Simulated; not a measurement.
Debugging a check of PAW against all-electron LAPW of ZrB₂, space group P6/mmm (Python API).

`POSCAR`
```text
ZrB2
1.0
   3.17000000    0.00000000    0.00000000
  -1.58500000    2.74530053    0.00000000
   0.00000000    0.00000000    3.53300000
Zr B
1 2
Direct
   0.00000000    0.00000000    0.00000000
   0.33333333    0.66666667    0.50000000
   0.66666667    0.33333333    0.50000000
```

The script, `zrb2_paw_lapw.py`:
```python
# -*- coding: utf-8 -*-
"""PAW against all-electron LAPW for ZrB2."""

import dft as az
from ase.io import read
import numpy as np

FUNCTIONAL = "lda"
OCCUPATIONS = "Fermi-Dirac"
SIGMA = 0.1
KSPACING = 0.24


def count_gap(report):
    # lowest empty less highest filled band, counting bands; zero where they overlap
    return max(report.get("gap_by_band_count_ev") or 0.0, 0.0)

atoms = read("POSCAR", format="vasp")
zrb2 = az.Crystal.from_ase(atoms)

calc = (
    zrb2.calculation()
    .functional(FUNCTIONAL)
    .occupations(OCCUPATIONS, width=SIGMA)
    .kpoints(spacing=KSPACING)
    .forces()
    .band_table()
)
variants = {
    "PAW": calc.pseudopotentials("paw"),
    "LAPW": calc.pseudopotentials("all_electron", lapw=True),
}
# totals differ by the cores that each treatment holds, so compare what does not depend on them
rows = []
for label, variant in variants.items():
    report = variant.run(threads=1).report
    levels = np.array(report["eigenvalues_ev"][0]) - report["fermi_energy_ev"]
    print(label, "levels at the first k-point near E_F:", np.round(levels[np.abs(levels) < 5], 3))
    rows.append((label, report["n_electrons"], np.trace(report["stress_gpa"]) / 3, float(np.abs(report["forces_ev_ang"]).max()), count_gap(report)))
print("     treatment  electrons in bands           P GPa  max force component eV/A  gap by band count eV")
for row in rows:
    print(f"{str(row[0]):>14s}  {row[1]:18.1f}  {row[2]:14.3f}  {row[3]:24.4f}  {row[4]:20.3f}")
```

Output of `python zrb2_paw_lapw.py`:
```text
DeckWarning: basis.ecutwfc = 420 eV, auto-derived from the records' recommended cutoffs: set by Zr (normal level)
PAW levels at the first k-point near E_F: [-2.544 -2.544 -2.515 -2.222  3.449  3.449  4.22   4.22 ]
Traceback (most recent call last):
  File "zrb2_paw_lapw.py", line 39, in <module>
    rows.append((label, report["n_electrons"], np.trace(report["stress_gpa"]) / 3, float(np.abs(report["forces_ev_ang"]).max()), count_gap(report)))
                                                        ~~~~~~^^^^^^^^^^^^^^
KeyError: 'stress_gpa'
```
(Warnings from the package without file and line.)

Why does it end like this?

The fault: the script reads a product that it never asked for. The change:

```diff
--- before
+++ after
@@ -25,2 +25,3 @@
     .kpoints(spacing=KSPACING)
+    .stress()
     .forces()
```

After the fix:

Output of `python zrb2_paw_lapw.py`:
```text
DeckWarning: basis.ecutwfc = 420 eV, auto-derived from the records' recommended cutoffs: set by Zr (normal level)
PAW levels at the first k-point near E_F: [-2.544 -2.544 -2.515 -2.222  3.449  3.449  4.22   4.22 ]
LAPW levels at the first k-point near E_F: [-2.546 -2.546 -2.515 -2.222  3.452  3.452  4.22   4.22 ]
     treatment  electrons in bands           P GPa  max force component eV/A  gap by band count eV
           PAW                18.0          -8.757                    0.0000                 0.000
          LAPW                40.0          -8.759                    0.0000                 0.000
```
(Warnings from the package without file and line.)

Caveats:
- The computed bands are complete only to about 1.5 eV above the Fermi level.
- For a metal this k-point mesh is coarse: on a finer one energies can move by several to tens of meV an atom and pressures by half a GPa or more, differences at one mesh by less.
- A gap by band count of zero or less means overlapping bands, a metal.
- At these settings the cell as given stands under about -9 GPa, so it isn't at this functional's equilibrium volume.
- The starting cell is as deposited in a crystallographic database; the results hold for this polymorph, which needn't be the stable one.
- Levels are Kohn-Sham eigenvalues on this mesh, without spin-orbit coupling.
- Pressure is positive in compression; the treatments may keep other shells as core, so totals and counts of electrons can differ.
- Timing: 19 s on 1 thread of Arm Neoverse V2 (shared host), peak memory 0.58 GiB.
